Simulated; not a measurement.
## CrSBr: band structure with PBEsol

**Experimental background.**

From “Large Exciton Binding Energy in the Bulk van der Waals Magnet CrSBr”, 2024, arxiv:2403.13897, for a bulk crystal of CrSBr: band gap 1.5 ± 0.2 eV.

Crystal: CrSBr.

```
CELL_PARAMETERS angstrom
3.54046 0.00000 0.00000
0.00000 4.75547 0.00000
0.00000 0.00000 8.39404
ATOMIC_POSITIONS crystal
Br 0.50000 0.50000 0.33404
Br 0.00000 0.00000 0.66596
Cr 0.00000 0.50000 0.12126
Cr 0.50000 0.00000 0.87874
S 0.00000 0.00000 0.07050
S 0.50000 0.50000 0.92950
```

The cell is a database's computed one.

```
Program                             : unnamed code
Task                                : band structure
Functional                          : PBEsol
Potentials or basis                 : built-in PAW
Cutoff                              : 420 eV (not typed: the program's choice for these potentials)
k mesh                              : 8 × 6 × 3
Occupations                         : fermi-dirac, width 0.05 eV
Spin                                : collinear spin, ferromagnetic start
Starting moments                    : [0.0, 0.0, 3.0, 3.0, 0.0, 0.0] μB
Path                                : [["G", "X", "S", "Y", "G", "Z", "U", "R", "T", "Z"], ["Y", "T"], ["U", "X"], ["S", "R"]]
Points for each segment of the path : 14
```

```json
{
 "Pressure": "-2.9 GPa",
 "Largest force": "0.342 eV/Å",
 "Band gap on the k mesh": "0.30 eV, direct",
 "Band gap along the path": "0.25 eV, direct",
 "Net moment": "6.00 μB per cell",
 "Absolute moment": "6.66 μB per cell",
 "Site moments": "Br +0.01; Cr +2.71; S -0.10 μB"
}
```

Forces in eV/Å, atoms in the order of the input:
```
Br   0.000  0.000 -0.264
Br   0.000  0.000  0.264
Cr   0.000  0.000 -0.118
Cr   0.000  0.000  0.118
S    0.000  0.000 -0.342
S    0.000  0.000  0.342
```

Stress tensor (GPa, compression positive):
```
-3.14  0.00  0.00
 0.00 -3.03  0.00
 0.00  0.00 -2.47
```

Levels at the corners of the path, in eV from the valence-band top:
Spin up:
```
point  band 28  band 29  band 30  band 31  band 32  band 33
    Γ    -0.80    -0.30    -0.20     0.36     0.42     1.71
    X    -0.89    -0.57    -0.57     0.30     0.30     1.69
    S    -0.87    -0.56    -0.56     1.84     1.84     2.30
    Y    -0.61    -0.48    -0.48     2.00     2.00     2.27
    Γ    -0.80    -0.30    -0.20     0.36     0.42     1.71
    Z    -0.90    -0.51     0.00     0.25     0.52     1.80
    U    -0.89    -0.54    -0.54     0.31     0.31     1.69
    R    -0.88    -0.61    -0.61     1.74     1.74     2.23
    T    -0.62    -0.59    -0.59     2.00     2.00     2.18
    Z    -0.90    -0.51     0.00     0.25     0.52     1.80
    Y    -0.61    -0.48    -0.48     2.00     2.00     2.27
    T    -0.62    -0.59    -0.59     2.00     2.00     2.18
    U    -0.89    -0.54    -0.54     0.31     0.31     1.69
    X    -0.89    -0.57    -0.57     0.30     0.30     1.69
    S    -0.87    -0.56    -0.56     1.84     1.84     2.30
    R    -0.88    -0.61    -0.61     1.74     1.74     2.23
```
Spin down:
```
point  band 22  band 23  band 24  band 25  band 26  band 27
    Γ    -1.31    -0.80    -0.72     1.04     1.13     1.21
    X    -2.16    -1.90    -1.90     1.31     1.31     1.76
    S    -2.65    -1.96    -1.96     1.59     1.59     2.11
    Y    -1.80    -1.73    -1.73     1.11     1.11     1.91
    Γ    -1.31    -0.80    -0.72     1.04     1.13     1.21
    Z    -1.96    -0.89    -0.79     1.09     1.13     1.20
    U    -2.17    -1.91    -1.91     1.35     1.35     1.78
    R    -2.76    -1.87    -1.87     1.56     1.56     2.04
    T    -1.79    -1.21    -1.21     1.11     1.11     1.90
    Z    -1.96    -0.89    -0.79     1.09     1.13     1.20
    Y    -1.80    -1.73    -1.73     1.11     1.11     1.91
    T    -1.79    -1.21    -1.21     1.11     1.11     1.90
    U    -2.17    -1.91    -1.91     1.35     1.35     1.78
    X    -2.16    -1.90    -1.90     1.31     1.31     1.76
    S    -2.65    -1.96    -1.96     1.59     1.59     2.11
    R    -2.76    -1.87    -1.87     1.56     1.56     2.04
```

It took 71 s on 2 threads of Arm Neoverse V1, on a shared host, peak memory 1 GiB.

Measured gap of CrSBr: 1.5 eV (quoted in “Large Exciton Binding Energy in the Bulk van der Waals Magnet CrSBr”, 2024, arxiv:2403.13897). This calculation gives 0.25 eV (-1.25 eV). So large a miss can be the level of theory's own, or it may mean another phase, state or a wrong row. Spin-orbit coupling on Br is left out. The value is that of PBEsol, without temperature or zero-point motion. Semilocal functionals fall short of measured gaps as a rule. The run's magnetic order (collinear spin, ferromagnetic start) needn't be the measured crystal's. The cell is a database's relaxed one, not the measured one, which moves gaps too.

Caveat: only a ferromagnetic start was run, and an antiferromagnetic order may lie lower in energy; the PAW data sets come from PBE, with cores solved anew for the run's functional, which leaves a small shift of forces and pressure.
